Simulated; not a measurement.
TaSe2:

```
Ta Se
1.0
     3.50985    0.00000    0.00000
    -1.75492    3.03962    0.00000
     0.00000    0.00000    6.59960
Ta Se
1 2
Direct
  0.00000 0.00000 0.00000
  0.33333 0.66667 0.24661
  0.66667 0.33333 0.75339
```

The cell is a database's computed one.

- Program: an electronic-structure code
- Task: relaxation of cell and atoms
- Functional: BLYP
- Dispersion: D3(BJ)
- Potentials or basis: built-in PAW
- Cutoff: 420 eV (not typed: the program's choice for these potentials)
- k mesh: 9 × 9 × 4
- Occupations: fermi-dirac, width 0.05 eV
- Spin: no spin polarisation

At the start: volume 23.47 Å³/atom.

Problem. How do energy, volume and symmetry change on relaxing?

Solution. It ends after 7 steps and the volume is 20.95 Å³/atom (-10.7 %); space group P-3m1 (No. 164, to 0.05 Å).

The path:
```csv
step,energy change (eV),largest force (eV/Å),volume (Å³)
1,0.0000,0.5613,70.41
2,-0.1000,0.6175,64.34
3,-0.1529,0.2780,63.44
4,-0.1610,0.0134,62.70
5,-0.1611,0.0194,62.98
6,-0.1612,0.0002,62.86
7,-0.1602,0.0004,62.86
```

Final structure:
```cif
data_structure
_symmetry_space_group_name_H-M 'P 1'
_symmetry_Int_Tables_number 1
_cell_length_a 3.4772
_cell_length_b 3.4772
_cell_length_c 6.0031
_cell_angle_alpha 90.000
_cell_angle_beta 90.000
_cell_angle_gamma 120.000
_cell_volume 62.86
loop_
_atom_site_label
_atom_site_type_symbol
_atom_site_fract_x
_atom_site_fract_y
_atom_site_fract_z
_atom_site_occupancy
Ta1 Ta 0.00000 0.00000 0.00000 1
Se1 Se 0.33333 0.66667 0.27580 1
Se2 Se 0.66667 0.33333 0.72420 1
```

Caveat: the plane-wave basis is chosen anew once the cell has moved, so the energies of steps on either side of that aren't comparable; the PAW data sets come from PBE, with cores solved anew for the run's functional, which leaves a small shift of forces and pressure.

Run time: the BLYP+D3(BJ) cell relaxation behind this (3 atoms in its input) took 4.2 s on 2 threads of AMD EPYC 9R45 (Zen 5), with a peak memory of 0.45 GiB. The command was `dft run input.yaml --threads 2 --pin off --max-ram 5632MiB --backend cpu --events-out ev --progress --plain --runs-dir out`. The host was shared with other jobs. The program was a development build.
